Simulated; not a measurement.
**Varying the input for BaSi₂**

The reference input for the program (plane-wave DFT with PAW):

```yaml
crystal:
  lattice:
    - [4.0469979176, 0.0, 0.0]
    - [-2.0234989588, 3.5048030057, 0.0]
    - [0.0, 0.0, 5.33]
  atoms:
    - { symbol: Ba, position: [0.0, 0.0, 0.0] }
    - { symbol: Si, position: [0.3333333333, 0.6666666667, 0.432] }
    - { symbol: Si, position: [0.6666666667, 0.3333333333, 0.568] }
basis:
  ecutwfc: 420
kpoints:
  mp_grid: { grid: [6, 6, 4] }
hamiltonian:
  xc: pbe
scf:
  occupations: { method: gaussian, width: 0.1 }
output:
  forces: true
  stress: true
  eigenvalues: true
```

Command:

```bash
dft run input.yaml --threads 1 --pin off --max-ram 1331MiB --backend cpu --events-out ev --progress --plain --runs-dir out
```

The run converges in 6 SCF iterations on 24 irreducible k-points: pressure 0.85 GPa, largest force 0.217 eV/Å, no gap.

The inputs are trials, many of them unsound on purpose. Their numbers show the effect of the settings and aren't properties of the material. Each trial's input is given as a difference from the reference's; energies are extrapolated to zero smearing where there is one, and pressure is positive in compression. Charged cells sit in a uniform background, and their pressures hang on that convention.

Question: Trial 1 (left-handed cell):

```diff
 crystal:
   lattice:
-    - [4.0469979176, 0.0, 0.0]
-    - [-2.0234989588, 3.5048030057, 0.0]
-    - [0.0, 0.0, 5.33]
+    - [-2.0234989588, 3.5048030057, 0.0]
+    - [4.0469979176, 0.0, 0.0]
+    - [0.0, 0.0, 5.33]
   atoms:
-    - { symbol: Si, position: [0.3333333333, 0.6666666667, 0.432] }
-    - { symbol: Si, position: [0.6666666667, 0.3333333333, 0.568] }
+    - { symbol: Si, position: [0.6666666667, 0.3333333333, 0.432] }
+    - { symbol: Si, position: [0.3333333333, 0.6666666667, 0.568] }
+total_charge: -0.5
 basis:
-  ecutwfc: 420
+  ecutwfc: 40
 kpoints:
-  mp_grid: { grid: [6, 6, 4] }
+  mp_grid: { kspacing: 1.0 }
 scf:
-  occupations: { method: gaussian, width: 0.1 }
+  occupations: { method: gaussian, width: 0.05 }
+  mixing: { ndim: 6 }
+  initial_density: { chi_scale: 0, normalization: atom }
+  max_iter: 52
 output:
-  stress: true
+  stress: false
```

What does the program give?

Answer: The run converges in 11 SCF iterations on 4 irreducible k-points: largest force 0.695 eV/Å (unreliable at so low a cutoff), no gap. It warns that the cutoff lies under the recommended one, 420 eV for these potentials.

Question: Trial 2:

```diff
 basis:
-  ecutwfc: 420
+  ecutwfc: 260
```

What happens?

Answer: The run converges in 6 SCF iterations on 24 irreducible k-points: energy 48.9 meV per atom above the reference, pressure 0.96 GPa, largest force 0.214 eV/Å, no gap. It warns that the cutoff lies under the recommended one, 420 eV for these potentials.

Question: Trial 3 (volume scaled):

```diff
 crystal:
   lattice:
-    - [4.0469979176, 0.0, 0.0]
-    - [-2.0234989588, 3.5048030057, 0.0]
-    - [0.0, 0.0, 5.33]
+    - [4.1902568095, 0.0, 0.0]
+    - [-2.0951284048, 3.6288688454, 0.0]
+    - [0.0, 0.0, 5.518675633]
 basis:
-  ecutwfc: 420
+  ecutwfc: 320
+  xc_grid: 4
 kpoints:
-  mp_grid: { grid: [6, 6, 4] }
+  mp_grid: { grid: [3, 2, 3] }
 hamiltonian:
-  xc: pbe
+  xc: revpbe
 scf:
-  occupations: { method: gaussian, width: 0.1 }
+  occupations: { method: fermi_dirac, width: "100 K" }
+  max_iter: 60
```

How does this run end?

Answer: The run converges in 7 SCF iterations on 10 irreducible k-points: pressure -2.08 GPa, largest force 0.436 eV/Å, no gap. It warns that the cutoff lies under the recommended one, 420 eV for these potentials; that the mesh lowers the symmetry. Forces of revPBE on these PAW sets can be off by 10 %.

Question: Trial 4:

```diff
 basis:
-  ecutwfc: 420
+  ecutwfc: 330
 kpoints:
-  mp_grid: { grid: [6, 6, 4] }
+  mp_grid: { kspacing: 1.2 }
 scf:
-  occupations: { method: gaussian, width: 0.1 }
+  occupations: { method: tetrahedron_uncorrected }
+  algorithm: density_mixing
+  max_iter: 30
+  convergence: { dr2_threshold: "1e-5 eV" }
```

What happens?

Answer: The run converges in 6 SCF iterations on 2 irreducible k-points: energy 399 meV per atom above the reference, pressure -5.83 GPa, largest force 2.528 eV/Å, gap on the sampled k-points 0.15 eV (the reference is a metal, so it comes from the sampling or the changed settings). It warns that the printed bands weren't solved further after the SCF; that the cutoff lies under the recommended one, 420 eV for these potentials; that the SCF threshold is loose for the forces; that the SCF threshold is loose for the stress.

Question: Trial 5:

```diff
 kpoints:
-  mp_grid: { grid: [6, 6, 4] }
+  mp_grid: { grid: [5, 7, 2] }
 scf:
-  occupations: { method: gaussian, width: 0.1 }
+  occupations: { method: fermi_dirac, width: "300 K" }
+  n_extra_bands: 0
+  mixing:
+    algorithm: msr1
+    beta: 0.036
+    preconditioner: kerker
+    globalisation: backtrack
+  initial_density: { chi_scale: 0, normalization: atom }
+  max_iter: 100
```

How does this run end?

Answer: The program refuses the input:

```text
Error: inconsistent input (scf.mixing.globalisation, scf.mixing.algorithm): a globalisation arm cannot compose with algorithm: msr1 — msr1 already controls and certifies its own steps through its trust region, and a second step-length controller rescaling those steps invalidates its predictive record …
```

Next try, with these keys changed back:

```diff
 scf:
-  mixing:
-    algorithm: msr1
-    beta: 0.036
-    preconditioner: kerker
-    globalisation: backtrack
-  initial_density: { chi_scale: 0, normalization: atom }
```

The program refuses the input:

```text
Error: inconsistent input (scf.n_extra_bands, scf.occupations.method): n_bands = 9 leaves no empty band above the 9 bands per channel that the deck's 18 electrons occupy, and the occupations search for the Fermi level (a smearing at a finite width, or tetrahedra): a level found among occupied bands alone can fill a metal as an insulator …
```

Next try, with these keys changed back:

```diff
 scf:
-  n_extra_bands: 0
```

The run converges in 6 SCF iterations on 36 irreducible k-points: energy 3.90 meV per atom above the reference, pressure 0.90 GPa, largest force 0.096 eV/Å, no gap. It warns that the mesh lowers the symmetry.

Question: Trial 6:

```diff
 kpoints:
-  mp_grid: { grid: [6, 6, 4] }
+  mp_grid: { grid: [3, 3, 2] }
 hamiltonian:
-  xc: pbe
+  xc: pbesol
+  dispersion: d3bj
 scf:
+  max_iter: 100
```

How does this run end?

Answer: The run converges in 6 SCF iterations on 6 irreducible k-points: pressure -4.14 GPa, largest force 0.641 eV/Å, no gap.

Wall times with 3 atoms in the input, where recorded: PBEsol+D3(BJ) single point, 2.6 s; PBE single point (5 runs), 2 to 6 s each; revPBE single point, 3.4 s. They ran on one thread (processor not recorded). The times give a sense of scale, and aren't a controlled comparison. The program was a development build.
